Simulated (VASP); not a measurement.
# HgS (P3_221) in VASP: elastic constants with PBEsol

Aim: the elastic constants of HgS with PBEsol.

All numbers are computed with VASP 6.6.1; they aren't measurements. Logs are shortened: lines on timing, memory, paths and dates and some standing lists are left out, and cuts for length are marked.

**1. The cell of the first run**

It takes space group P3_221 (No. 154, trigonal). The conventional cell has a = 4.141 Å, b = 4.141 Å, c = 9.419 Å, α = 90.00°, β = 90.00°, γ = 120.00°. Within 3.3 Å of Hg (site symmetry 2) lie 6 S at 2.39 to 3.27 Å. S (site symmetry 2) has 6 Hg at 2.39 to 3.27 Å within 3.3 Å.

**2. Elastic constants, PBEsol**

The input, INCAR:

```
PREC     = Accurate       # precision mode
ENCUT    = 500            # plane-wave cutoff, eV
EDIFF    = 1E-8           # SCF threshold, eV
ISMEAR   = 0              # smearing method
SIGMA    = 0.02           # smearing width, eV
LREAL    = False          # projectors in reciprocal space
LASPH    = True           # aspherical terms in the spheres
NELM     = 120            # most SCF steps
ALGO     = Normal         # electronic algorithm
ISIF     = 3              # what is computed and relaxed
LWAVE    = False          # write WAVECAR
LCHARG   = True           # write CHGCAR
GGA      = PS             # functional
IBRION   = 6              # ionic algorithm
NFREE    = 2            
POTIM    = 0.015          # step
NSW      = 1              # ionic steps
GGA_COMPAT= False
```

The input, KPOINTS:

```
Automatic mesh
0
Gamma
  6 6 2
```

The input, POSCAR:

```
HgS
1.0
    4.1414265985      0.0000000000      0.0000000000
   -2.0707132992      3.5865806422      0.0000000000
    0.0000000000      0.0000000000      9.4188940069
Hg S
3 3
Direct
    0.7119283296      0.0000000000      0.6666666667
    0.0000000000      0.7119283296      0.3333333333
    0.2880716704      0.2880716704      0.0000000000
    0.4986470096      0.0000000000      0.1666666667
    0.0000000000      0.4986470096      0.8333333333
    0.5013529904      0.5013529904      0.5000000000
```

Potentials or basis: VASP PAW PBE potentials, release 64 (Hg, S).

On the command line:

```console
$ cat potpaw_PBE.64/Hg/POTCAR potpaw_PBE.64/S/POTCAR > POTCAR
$ mpirun -np 1 vasp_std > vasp.out
```

OUTCAR:

```text
PREC = Accurate
   ENCUT = 500
   EDIFF = 1E-8
   ISMEAR = 0
   LREAL = False
   LASPH = True
   NELM = 120
   ISIF = 3
   GGA = PS
   IBRION = 6
   NFREE = 2
   POTIM = 0.015
   NSW = 1

 ion  position               nearest neighbor table
   1  0.712  0.000  0.667-   5 2.39   6 2.39   5 3.06   6 3.06   5 3.27   6 3.27   3 3.76   2 3.76

   2  0.000  0.712  0.333-   4 2.39   6 2.39   4 3.06   6 3.06   4 3.27   6 3.27   3 3.76   1 3.76

   3  0.288  0.288  0.000-   4 2.39   5 2.39   4 3.06   5 3.06   5 3.27   4 3.27   2 3.76   1 3.76

   4  0.499  0.000  0.167-   2 2.39   3 2.39   2 3.06   3 3.06   2 3.27   3 3.27
   5  0.000  0.499  0.833-   1 2.39   3 2.39   1 3.06   3 3.06   1 3.27   3 3.27
   6  0.501  0.501  0.500-   1 2.39   2 2.39   1 3.06   2 3.06   2 3.27   1 3.27

  LATTYP: Found a hexagonal cell.
 ALAT       =     4.1414265985
 C/A-ratio  =     2.2743114680

  Lattice vectors:

 A1 = (   4.1414265985,   0.0000000000,   0.0000000000)
 A2 = (  -2.0707132992,   3.5865806422,   0.0000000000)
 A3 = (   0.0000000000,   0.0000000000,   9.4188940069)

Analysis of symmetry for initial positions (statically):
=====================================================================
 Subroutine PRICEL returns:
 Original cell was already a primitive cell.

 Routine SETGRP: Setting up the symmetry group for a
 hexagonal supercell.

 Subroutine GETGRP returns: Found  6 space group operations
 (whereof  2 operations were pure point group operations)
 out of a pool of 24 trial point group operations.

The static configuration has the point symmetry C_2 .
 The point group associated with its full space group is D_3 .

Analysis of symmetry for dynamics (positions and initial velocities):
=====================================================================
 Subroutine PRICEL returns:
 Original cell was already a primitive cell.

 Routine SETGRP: Setting up the symmetry group for a
 hexagonal supercell.

 Subroutine GETGRP returns: Found  6 space group operations
 (whereof  2 operations were pure point group operations)
 out of a pool of 24 trial point group operations.

The dynamic configuration has the point symmetry C_2 .
 The point group associated with its full space group is D_3 .

 Subroutine INISYM returns: Found  6 space group operations
 (whereof  2 operations are pure point group operations),
 and found     1 'primitive' translations

----------------------------------------------------------------------------------------

                                     Primitive cell

  volume of cell :     139.9041

  direct lattice vectors                    reciprocal lattice vectors
     4.141426598  0.000000000  0.000000000     0.241462688  0.139408548  0.000000000
    -2.070713299  3.586580642  0.000000000     0.000000000  0.278817096  0.000000000
     0.000000000  0.000000000  9.418894007     0.000000000  0.000000000  0.106169578

  length of vectors
     4.141426598  4.141426598  9.418894007     0.278817096  0.278817096  0.106169578

  position of ions in fractional coordinates (direct lattice)
     0.711928330  0.000000000  0.666666667
     1.000000000  0.711928330  0.333333333
     0.288071670  0.288071670  0.000000000
     0.498647010  0.000000000  0.166666667
     1.000000000  0.498647010  0.833333333
     0.501352990  0.501352990  0.500000000

  ion indices of the primitive-cell ions
   primitive index   ion index
                 1           1
                 2           2
                 3           3
                 4           4
                 5           5
                 6           6

----------------------------------------------------------------------------------------

 KPOINTS: Automatic mesh

Automatic generation of k-mesh.
[... 216 lines left out ...]
  FREE ENERGIE OF THE ION-ELECTRON SYSTEM (eV)
  ---------------------------------------------------
  free  energy   TOTEN  =       -15.7458021832 eV

  energy  without entropy=      -15.7458021832  energy(sigma->0) =      -15.74580218

 E-fermi :   2.2933     XC(G=0):  -9.9744

 val. band max:        2.1499284189   @ k =   0.0000   0.0000   0.0000
 cond. band min:       3.3657640138   @ k =   0.0000   0.0000   0.0000
 fundamental gap:      1.2158355949
 Fermi energy:         2.2932545508

 k-point     1 :       0.0000    0.0000    0.0000
  band No.  band energies     occupation
      1     -11.0531      2.00000
      2     -10.1225      2.00000
      3     -10.1225      2.00000
      4      -5.0211      2.00000
      5      -5.0211      2.00000
      6      -4.5925      2.00000
[... 479 lines left out ...]
     31       7.0390      0.00000
     32       7.0390      0.00000

[... ionic steps 4 to 22 ...]

--------------------------------------- Ionic step       23  -------------------------------------------

 number of electron      53.9999998 magnetization

------------------------ aborting loop because EDIFF is reached ----------------------------------------
[... 75 lines left out ...]
--------------------------------------- Ionic step       25  -------------------------------------------

 number of electron      53.9999997 magnetization

 Free energy of the ion-electron system (eV)
  ---------------------------------------------------
  ext. energy  EPLUGINS =         0.00000000
  ---------------------------------------------------
  free energy    TOTEN  =       -15.75979333 eV

  energy without entropy =      -15.75979333  energy(sigma->0) =      -15.75979333

 E-fermi :   2.4033     XC(G=0): -10.0449

 val. band max:        2.2900659340   @ k =   0.0000   0.0000   0.0000
 cond. band min:       3.5826632553   @ k =   0.0000   0.0000   0.0000
 fundamental gap:      1.2925973213
 Fermi energy:         2.4032689436

 k-point     1 :       0.0000    0.0000    0.0000
  band No.  band energies     occupation
      1     -11.0334      2.00000
      2     -10.0675      2.00000
      3     -10.0395      2.00000
      4      -4.9688      2.00000
      5      -4.9586      2.00000
      6      -4.5368      2.00000
[... 829 lines left out ...]
     31       6.5422      0.00000
     32       7.1951      0.00000

 [... further k-points ...]
[... 5 lines left out ...]
  --------------------------------------------------------------------------------------
  -------------------------------------------------------------------------------------
  Total        0.4102260      0.4083666      0.5427020     -0.1025262     -0.0018117      0.1569595
  in kB        4.6978954      4.6766012      6.2150056     -1.1741264     -0.0207479      1.7974953
  external PRESSURE =       5.1965007 kB  Pullay stress =       0.0000000 kB
[... 21 lines left out ...]
  FREE ENERGIE OF THE ION-ELECTRON SYSTEM (eV)
  ---------------------------------------------------
  free  energy   TOTEN  =       -15.7597933342 eV

  energy  without entropy=      -15.7597933342  energy(sigma->0) =      -15.75979333

 INTERNAL STRAIN TENSORS FROM STRAINED CELLS
 ============================================

 INTERNAL STRAIN TENSOR FOR ION    1 for displacements in x,y,z  (eV/Angst):
          X           Y           Z          XY          YZ          ZX
  --------------------------------------------------------------------------------
  x     0.40485     0.72103     1.27690    -0.00021    -0.31620     0.00078
  y     0.00000     0.00000     0.00000     1.58550     0.00000     1.13998
  z     0.00000     0.00000     0.00000     1.89322     0.00000     1.67707

 INTERNAL STRAIN TENSORS FROM DISPLACED ATOMS
 ============================================

 INTERNAL STRAIN TENSOR FOR ION    1 for displacements in x,y,z  (eV/Angst):
          X           Y           Z          XY          YZ          ZX
  --------------------------------------------------------------------------------
  x     0.39372     0.71042     1.26988     0.00000    -0.32381     0.00000
  y     0.00000     0.00000    -0.00000     1.58906     0.00000     1.13488
  z     0.00000    -0.00000     0.00000     1.88989    -0.00000     1.67321

 INTERNAL STRAIN TENSOR FOR ION    6 for displacements in x,y,z  (eV/Angst):
          X           Y           Z          XY          YZ          ZX
  --------------------------------------------------------------------------------
  x     6.33389     1.45207     4.73084     2.71339    -1.40134    -3.69665
  y     4.02945     9.45623     8.19405     0.69224     3.69665    -2.86719
  z    -5.91687     5.91687     0.00000    -3.41611     9.06336     5.23273

 Eigenvectors and eigenvalues of the dynamical matrix
 ----------------------------------------------------

   1 f  =   10.041973 THz    63.095578 2PiTHz  334.964170 cm-1    41.530245 meV
             X         Y         Z           dx          dy          dz
      2.948399  0.000000  6.279263    -0.000000   -0.191407   -0.166150
     -1.474199  2.553388  3.139631     0.165763    0.095703   -0.166150
      0.596514  1.033192  0.000000    -0.165763    0.095703   -0.166150
      2.065110  0.000000  1.569816    -0.000000   -0.310476    0.415567
     -1.032555  1.788438  7.849078     0.268880    0.155238    0.415567
      1.038158  1.798143  4.709447    -0.268880    0.155238    0.415567
[... 145 lines left out ...]
  18 f/i=    0.003188 THz     0.020033 2PiTHz    0.106350 cm-1     0.013186 meV
             X         Y         Z           dx          dy          dz
      2.948399  0.000000  6.279263    -0.534995   -0.032103   -0.000018
     -1.474199  2.553388  3.139631    -0.534950   -0.032080    0.000275
      0.596514  1.033192  0.000000    -0.534953   -0.032130   -0.000256
      2.065110  0.000000  1.569816    -0.214051   -0.012882   -0.000015
     -1.032555  1.788438  7.849078    -0.214523   -0.013118    0.000218
      1.038158  1.798143  4.709447    -0.214491   -0.012592   -0.000203

--------------------------------------------------------------------------------------------------------

 ELASTIC MODULI CONTR FROM IONIC RELAXATION (kBar)
 Direction    XX          YY          ZZ          XY          YZ          ZX
 --------------------------------------------------------------------------------
 XX        -496.8198   -268.3308   -496.0014     -0.0000    141.3741      0.0000
 YY        -268.3308   -496.8198   -496.0014     -0.0000   -141.3741     -0.0000
 ZZ        -496.0014   -496.0014   -649.9830     -0.0000      0.0000     -0.0000
 XY          -0.0000     -0.0000     -0.0000   -114.2445     -0.0000    141.3741
 YZ         141.3741   -141.3741      0.0000     -0.0000   -274.6857     -0.0000
 ZX           0.0000     -0.0000     -0.0000    141.3741     -0.0000   -274.6859
 --------------------------------------------------------------------------------

 TOTAL ELASTIC MODULI (kBar)
 Direction    XX          YY          ZZ          XY          YZ          ZX
 --------------------------------------------------------------------------------
 XX         379.3841     92.9807    159.9032      0.0000    -84.7552     -0.0000
 YY          92.9807    379.3841    159.9032      0.0000     84.7552      0.0000
 ZZ         159.9032    159.9032    490.3700      0.0000      0.0000     -0.0000
 XY           0.0000      0.0000      0.0000    143.2017      0.0000    -84.7552
 YZ         -84.7552     84.7552      0.0000      0.0000    179.8530      0.0000
 ZX          -0.0000      0.0000     -0.0000    -84.7552      0.0000    179.8529
 --------------------------------------------------------------------------------
```

It took 27 min on 1 thread of AMD EPYC 9R45 (Zen 5), shared host; peak memory 0.42 GiB.

What came out:

```
Voigt bulk modulus                                      : 24 GPa
Highest phonon frequency at Γ, LO-TO splitting left out : 335 cm⁻¹
```

Phonon frequencies in cm⁻¹ (negative: imaginary):
```
              q point                                                  frequencies
(0.000, 0.000, 0.000)  0 0 0 30 41 41 42 82 82 102 104 104 252 276 276 332 332 335
```

Elastic tensor in Voigt notation (GPa, in the Cartesian axes of the cell as first typed):
```
38 10 17 -8  0  0
10 38 17  8  0  0
17 17 50  0  0  0
-8  8  0 18  0  0
 0  0  0  0 18 -8
 0  0  0  0 -8 14
```

Clamped-ion elastic tensor (GPa):
```
 88  37  66 -23   0   0
 37  88  66  23   0   0
 66  66 115   0   0   0
-23  23   0  45   0   0
  0   0   0   0  45 -23
  0   0   0   0 -23  26
```

Pressure term: the cell is under a pressure of 0.52 GPa, the mean of the first three numbers on the first "in kB" line of OUTCAR. That line isn't among those quoted here. With IBRION = 6, VASP's tables follow a convention in which the nine constants of the upper-left block (C11, C12, …, C33) lack the cell's pressure, while stability, moduli and sound speeds follow from the slopes of stress against strain, which include it. So 0.52 GPa was added to those nine, and the others, such as C44, are unchanged. The table in the OUTCAR excerpt is as VASP printed it.

Caveat: the PAW data sets were made with another functional, which shifts forces and pressure a little; spin-orbit coupling is left out, which moves the levels of the heavy elements.
